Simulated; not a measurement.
A 6-atom cell of HgTe (P3_221) from a materials database was relaxed with 3 functionals in a plane-wave code, cell and atoms free, the symmetry of the start kept (meshes: PBE-D3(BJ) 6×6×2, r2SCAN+rVV10 6×6×2, PBE-D4 6×6×2). No spin polarisation and no zero-point or thermal motion.

The PBE-D4 result:
```
Hg Te
1.0
     4.51921    0.00000    0.00000
    -2.25960    3.91375    0.00000
     0.00000    0.00000   10.26825
Hg Te
3 3
Direct
  0.65573 0.65573 0.00000
  0.34427 0.00000 0.66667
  0.00000 0.34427 0.33333
  0.54409 0.54409 0.50000
  0.45591 0.00000 0.16667
  0.00000 0.45591 0.83333
```

The symmetry is P3_221 (No. 154, trigonal); a = 4.519 Å, c = 10.268 Å in the conventional setting, 30.27 Å³ an atom. Hg has 4 Te at 2.75–3.14 Å; Te has 4 Hg at 2.75–3.14 Å.

Problem. How does the cell change with r2SCAN+rVV10?

Solution. a = 4.563 Å, c = 10.292 Å; the volume differs by +2.2 % from PBE-D4's. Around Hg lie 4 Te at 2.72–3.21 Å; around Te lie 4 Hg at 2.72–3.21 Å.

Problem. How does the cell change with PBE-D3(BJ)?

Solution. a = 4.519 Å, c = 10.268 Å; the volume differs by 0.0 % from PBE-D4's. Hg is surrounded by 4 Te at 2.75–3.14 Å; Te is surrounded by 4 Hg at 2.75–3.14 Å.

Wall-clock times with 6 atoms in the input: PBE-D4 relaxation, 7.5 s; PBE band structure, 23 s; PBE-D3(BJ) relaxation, 27 s; r2SCAN+rVV10 relaxation, 97 s. They ran on 2 threads of AMD EPYC 7R13 (Zen 3). This isn't a like-for-like benchmark. The hosts were shared with other jobs. The program was a development build.
